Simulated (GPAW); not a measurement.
Runs of GPAW 26.7.0 on TiC. Symmetry: Fm-3m, No. 225, cubic system. Conventional cell: a = 4.331 Å, b = 4.331 Å, c = 4.331 Å, α = 90.00°, β = 90.00°, γ = 90.00°. Around Ti (site symmetry m-3m) lie 6 C at 2.17 Å. C (site symmetry m-3m) has 6 Ti at 2.17 Å as nearest neighbours. The cell is a database's computed one.

```csv
task,level,potentials or basis,cell,k mesh,smearing,band path,band points,optimizer,fmax,max steps,gap on the mesh (eV),pressure (GPa),relaxed volume (Å³/atom)
single point,PBE,"GPAW PAW data sets (gpaw-data 1.2.1), pw",as given,11 × 11 × 11,gaussian 0.026 eV,-,-,-,-,-,none,0.9,-
band structure,PBE,"GPAW PAW data sets (gpaw-data 1.2.1), pw",as given,9 × 9 × 9,fermi-dirac 0.05 eV,"GXWKGLUWLK,UX",60,-,-,-,-,1.0,-
single point,PBE,"GPAW PAW data sets (gpaw-data 1.2.1), pw",as given,11 × 11 × 11,gaussian 0.011 eV,-,-,-,-,-,none,0.9,-
relaxation of cell and atoms,RPBE+D4,"the program's PAW data sets (release 1.2.1) made for this functional, pw",relaxed,11 × 11 × 11,fermi-dirac 0.05 eV,-,-,LBFGS,0.01 eV/Å,40,none,0.1,9.95
single point,PBE,"GPAW PAW data sets (gpaw-data 1.2.1), pw",as given,11 × 11 × 11,gaussian 0.014 eV,-,-,-,-,-,none,0.9,-
relaxation of cell and atoms,RPBE,"the program's PAW data sets (release 1.2.1) made for this functional, pw",relaxed,11 × 11 × 11,fermi-dirac 0.05 eV,-,-,BFGS,0.05 eV/Å,60,none,0.1,(a)
single point,PBE,"GPAW PAW data sets (gpaw-data 1.2.1), pw",as given,11 × 11 × 11,gaussian 0.018 eV,-,-,-,-,-,none,0.9,-
band structure,PBEsol,"PAW data sets generated in the run's folder for this functional, pw",as given,11 × 11 × 11,fermi-dirac 0.05 eV,"GXWKGLUWLK,UX",100,-,-,-,-,-5.9,-
```

Alike in all rows: no spin polarisation; cutoff (eV) 800.

Q: Fill in the values left out.

A: (a) 10.38.

Caveats: the real-space grid changes only in steps as the cell moves (some runs); pairwise dispersion overbinds metals, which lowers pressure and volume (some runs).

A k mesh can miss the band edges.

A gap of «none» marks a metal or a gap under the smearing width.

Not every run made on this cell is shown here.

Wall times with 2 atoms in the input: PBE single point (4 runs), 18 s each; PBE band structure, 21 s; PBEsol band structure, 38 s; RPBE cell relaxation, 67 s; RPBE+D4 cell relaxation, 88 s. They ran on one thread of various Arm Neoverse and Intel Xeon processors. Each time covers all that its run computed. The hosts were shared, so the times are rough.
